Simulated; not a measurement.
# ReB2 (P6_3/mmc): a single-point run

Wanted: a converged single-point run for ReB2 (P6_3/mmc), and a check of what comes out. The structure is shown as the input types it.

Method: DFT PBE, scalar-relativistic, plane waves, PAW.

3 further runs of the same task are left out: 2 that didn't finish, 1 set aside as unsound or not needed. Runs told in other sessions of the task aren't counted.

## (1) The starting structure

The structure is hexagonal, space group P6_3/mmc (No. 194). Conventional cell: a = 2.909 Å, b = 2.909 Å, c = 7.499 Å, α = 90.00°, β = 90.00°, γ = 120.00°. Around Re (site symmetry -6m2) lie 8 B at 2.23 to 2.26 Å. B (site symmetry 3m) has 3 B at 1.83 Å and 4 Re at 2.23 to 2.26 Å in its first shell of neighbours.

As a file:

```
Re B
1.0
     2.90937    0.00000    0.00000
    -1.45468    2.51958    0.00000
     0.00000    0.00000    7.49886
Re B
2 4
Direct
  0.33333 0.66667 0.25000
  0.66667 0.33333 0.75000
  0.33333 0.66667 0.54759
  0.66667 0.33333 0.04759
  0.33333 0.66667 0.95241
  0.66667 0.33333 0.45241
```

## (2) Input and run

input.yaml

```yaml
crystal:
  lattice:
    - [2.909365391698, 2.886738811149e-11, 0.0]
    - [-1.454682695874, 2.519584338087, 0.0]
    - [0.0, 0.0, 7.4988580268]
  atoms:
    - { symbol: Re, position: [0.3333333333333, 0.6666666666667, 0.25] }
    - { symbol: Re, position: [0.6666666666667, 0.3333333333333, 0.75] }
    - { symbol: B, position: [0.3333333333333, 0.6666666666667, 0.5475892739] }
    - { symbol: B, position: [0.6666666666667, 0.3333333333333, 0.0475892739] }
    - { symbol: B, position: [0.3333333333333, 0.6666666666667, 0.9524107261] }
    - { symbol: B, position: [0.6666666666667, 0.3333333333333, 0.4524107261] }
basis:
  ecutwfc: 420
  ecutrho_ratio: 4
kpoints:
  mp_grid: { grid: [12, 12, 4] }
hamiltonian:
  xc: pbe
scf:
  occupations: { method: gaussian, width: 0.05 }
  max_iter: 75
output:
  forces: true
  stress: true
total_charge: 10
```

Command:

```console
dft run input.yaml --threads 4 --pin off --max-ram 7168MiB --backend cpu --events-out ev --progress --plain --runs-dir out
```

**Question.** How will this run end, and is anything wrong with its input?

This run ends as converged. It gives a pressure of 218 GPa, which is large; a structure far from rest gives such values too, whatever the setting.

The suspect setting: total_charge is 10. The typed charge changes the electron count, so this is no longer the system that was meant.

Run again and compare: delete total_charge (the default then holds).

Cost: of two timed runs behind this (inputs of 6 atoms), the shorter took 1.5 s of wall time and the longer 21 s, on 4 threads of Arm Neoverse V2. For example: PBE single point, 21 s. The hosts were shared, and the program was a development build.
